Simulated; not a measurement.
Input and command of a calculation (plane waves; scalar-relativistic PAW potentials unless the input names others):

```yaml
crystal:
  lattice:
    - [3.565837306, 0.0, 0.0]
    - [0.0, 3.565837306, 0.0]
    - [0.0, 0.0, 3.565837306]
  atoms:
    - { symbol: Mn, position: [0.0, 0.0, 0.0], spin: 3.57 }
    - { symbol: Ni, position: [0.0, 0.5, 0.5], spin: 0.61 }
    - { symbol: Ni, position: [0.5, 0.0, 0.5], spin: 0.61 }
    - { symbol: Ni, position: [0.5, 0.5, 0.0], spin: 0.61 }
basis:
  ecutwfc: 420
kpoints:
  mp_grid: { grid: [0, 12, 12] }
hamiltonian:
  xc: pbe
scf:
  occupations: { method: gaussian, width: 0.1 }
  max_iter: 75
output:
  forces: true
  eigenvalues: true
  stress: true
magnetization:
  spin_polarized: true
```

```bash
dft run input.yaml --threads 1 --pin off --max-ram 2560MiB --backend cpu --events-out ev --progress --plain --runs-dir out
```

Question: What is wrong with this input?

Answer: The program refuses it, because of a mesh with a zero (kpoints.mp_grid.grid: [12, 12, 12] → [0, 12, 12]). With the sound run's settings it is accepted.

Abridged log:
```
Error: invalid value for `kpoints.mp_grid.grid`: each dimension must be in 1..=255
```